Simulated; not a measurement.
## Two states of Gd$_{2}$Mo$_{2}$C$_{3}$

```
Gd Mo C
1.0
     5.85546    1.65625    0.00000
     5.85546   -1.65625    0.00000
     2.22879    0.00000   -5.22279
Gd Mo C
2 2 3
Cartesian
  6.4107 0.0000 -4.2794
  7.5290 0.0000 -0.9434
  3.3488 0.0000 -3.5207
  10.5909 0.0000 -1.7021
  3.5391 0.0000 -1.3997
  10.4006 0.0000 -3.8231
  0.0000 0.0000 0.0000
```

Single point with PBE. Cutoff 420 eV, PAW datasets, 6×6×4 Γ-centred k mesh, fermi-dirac filling (width 0.1 eV).

State A: Gd1 down, Gd2 up (collinear spin). State B: Gd1 up, Gd2 up (collinear spin).

Compare the two self-consistent states.

State B is lower by 1.1 meV an atom at zero smearing. So small a gap isn't resolved on this mesh where a state is a metal.

| state | free energy (meV/atom) | largest moment in a small sphere (μB) | net moment (μB/cell) | gap on mesh (eV) | pressure (GPa) | largest force (eV/Å) |
| --- | --- | --- | --- | --- | --- | --- |
| A | 1.3 | 6.83 | 0.00 | metal | 8.9 | 0.41 |
| B | 0.0 | 6.83 | 13.99 | metal | 8.9 | 0.43 |

Origin: a database entry at a rescaled volume. Caveats: the k mesh is coarse if the cell is a metal; f shells without a U or exact exchange are poorly placed.

Time and hardware: of two timed runs behind this (inputs of 7 atoms), the shorter took 2.1 min of wall time and the longer 2.6 min, on one thread (processor not recorded). The program was a development build.
